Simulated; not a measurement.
Runs of the program on BiBrO. It takes space group P4/nmm (No. 129, tetragonal). The conventional cell has a = 3.916 Å, b = 3.916 Å, c = 8.077 Å, α = 90.00°, β = 90.00°, γ = 90.00°. Around Bi (site symmetry 4mm) lie 4 O at 2.32 Å. Br (site symmetry 4mm) is surrounded by 4 Bi at 3.18 Å and 4 O at 3.42 Å. Around O (site symmetry -4m2) lie 4 Bi at 2.32 Å.

```csv
task,level,spin,cell,k mesh,points for each segment of the path,gap on the mesh (eV),pressure (GPa),relaxed volume (Å³/atom),largest force (eV/Å)
band structure,PBEsol,off,as given,7 × 7 × 4,14,2.08,0.0,-,0.16
band structure,LDA,off,as given,7 × 7 × 4,14,2.05,(b),-,0.19
relaxation of cell and atoms,LDA,off,relaxed,7 × 7 × 4,-,2.04,0.0,19.83,-
relaxation of cell and atoms,PBEsol,off,relaxed,7 × 7 × 4,-,(a),0.0,21.06,-
band structure,LDA,"SOC, no magnetisation",as given,5 × 5 × 3,14,1.73,-2.2,-,0.19
```

Alike in all rows: potentials or basis built-in PAW; cutoff (eV) 420; smearing fermi-dirac 0.05 eV.

Q: Estimate the missing entries.

A: (a) 2.13; (b) -2.6.

Caveats: the PAW data sets come from PBE, with cores solved anew for the run's functional, which leaves a small shift of forces and pressure; spin-orbit coupling is left out, which as a rule narrows the gap of such compounds by several tenths of an eV (some runs); odd divisions of the mesh miss points on the zone boundary, where band edges often lie, so the gap on the mesh can be too wide (some runs); the plane-wave basis is chosen anew once the cell has moved, so the energies of steps on either side of that aren't comparable (some runs).

A k mesh can miss the band edges, and rows without SOC leave out spin-orbit coupling on Bi, Br.

Runs at the PBE level aren't shown here.

Wall-clock times with 6 atoms in the input: LDA band structure, 15 s; PBEsol band structure, 15 s; PBEsol cell relaxation, 29 s; LDA cell relaxation, 35 s; LDA band structure with spin-orbit coupling, 3.8 min. They ran on 2 threads of Arm Neoverse V1. Launch command: `dft run input.yaml --threads 2 --pin off --max-ram 5632MiB --backend cpu --events-out ev --progress --plain --runs-dir out`. The times give a sense of scale, and aren't a controlled comparison. The hosts were shared, and the program was a development build.
